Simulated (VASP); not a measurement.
NbCo3:

```
CELL_PARAMETERS angstrom
5.14158 0.00000 0.00000
-2.57079 4.45274 0.00000
0.00000 0.00000 4.11789
ATOMIC_POSITIONS crystal
Nb 0.66667 0.33333 0.25000
Nb 0.33333 0.66667 0.75000
Co 0.31389 0.15694 0.75000
Co 0.84306 0.68611 0.75000
Co 0.15694 0.84306 0.25000
Co 0.68611 0.84306 0.25000
Co 0.15694 0.31389 0.25000
Co 0.84306 0.15694 0.75000
```

The cell comes from a database or a generator and needn't be the stable form of this composition.

| Item | Value |
| --- | --- |
| Program | VASP 6.6.1 |
| Task | relaxation of cell and atoms |
| Functional | PBE |
| Potentials or basis | VASP PAW PBE potentials, release 64 (Nb_sv, Co) |
| Cutoff | 600 eV |
| k mesh | 6 × 6 × 4 |
| Occupations | gaussian, width 0.1 eV |
| Spin | no spin polarisation |

At the start: pressure 3.7 GPa; volume 11.78 Å³/atom.

Problem. How do energy, volume and symmetry change on relaxing?

Solution. Over 4 steps the energy falls by 2.8 meV/atom and the volume is 11.96 Å³/atom (+1.5 %); space group P6_3/mmc (No. 194, to 0.05 Å).

The path:
| step | energy change (eV) | largest force (eV/Å) | pressure (GPa) | volume (Å³) |
| --- | --- | --- | --- | --- |
| 1 | 0.0000 | 0.2015 | 3.73 | 94.28 |
| 2 | 0.0208 | 0.0050 | -5.59 | 98.06 |
| 3 | -0.0198 | 0.1086 | -0.29 | 95.81 |
| 4 | -0.0220 | 0.0320 | 0.02 | 95.70 |

Final structure:
```
Nb Co
1.0
     5.16714    0.00000    0.00000
    -2.58357    4.47488    0.00000
     0.00000    0.00000    4.13867
Nb Co
2 6
Direct
  0.66667 0.33333 0.25000
  0.33333 0.66667 0.75000
  0.31591 0.15796 0.75000
  0.84204 0.68409 0.75000
  0.15796 0.84204 0.25000
  0.68409 0.84204 0.25000
  0.15796 0.31591 0.25000
  0.84204 0.15796 0.75000
```

Caveat: the k mesh is coarse (spacing up to 0.38 Å⁻¹), so the values aren't converged.

The PBE cell relaxation behind this (8 atoms in its input) needed 6.1 min (wall time) on one MPI rank of Intel Xeon Platinum 8559C (Emerald Rapids). The command was `mpirun -np 1 vasp_std > vasp.out`. The host was shared, so the time is rough.
